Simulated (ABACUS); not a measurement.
A run of ABACUS 3.10.1:

File INPUT:

```
INPUT_PARAMETERS
suffix              AlAs
calculation         cell-relax
basis_type          pw
pseudo_dir          ./
symmetry            1
dft_functional      pz
ecutwfc             40
pseudo_rcut         10
nspin               1
nbands              8
ks_solver           dav
smearing_method     fd
smearing_sigma      0.00367493
scf_thr             1e-08
scf_nmax            100
mixing_type         broyden
mixing_beta         0.7
cal_force           1
cal_stress          1
ecutrho             320
relax_nmax          60
force_thr_ev        0.01
relax_method        cg
out_stru            1
stress_thr          1
kpar                4
```

STRU

```
ATOMIC_SPECIES
As 74.9216 as_lda_v1.uspp.F.UPF
Al 26.9815 al_lda_v1.uspp.F.UPF

LATTICE_CONSTANT
1.8897261246

LATTICE_VECTORS
0.0000000000 2.8304000000 2.8304000000
2.8304000000 0.0000000000 2.8304000000
2.8304000000 2.8304000000 0.0000000000

ATOMIC_POSITIONS
Direct

As
0.0
1
0.7500000000 0.7500000000 0.7500000000 1 1 1

Al
0.0
1
0.0000000000 0.0000000000 0.0000000000 1 1 1
```

File KPT:

```
K_POINTS
0
Gamma
6 6 6 0 0 0
```

Potentials or basis: GBRV ultrasoft 1.5 LDA, plane waves.

The run is started by

```console
$ OMP_NUM_THREADS=1 mpirun -np 4 abacus > log
```

Hardware: 4 MPI ranks on Intel(R) Xeon(R) Platinum 8488C (Sapphire Rapids) (shared host).

Estimate the wall time of this run.

Wall time 26 s on 4 MPI ranks on Intel(R) Xeon(R) Platinum 8488C (Sapphire Rapids) (shared host), peak memory 0.72 GiB a rank. Counts: scf iterations 15, k points 16, bands 8, ion steps 3, ranks 4.
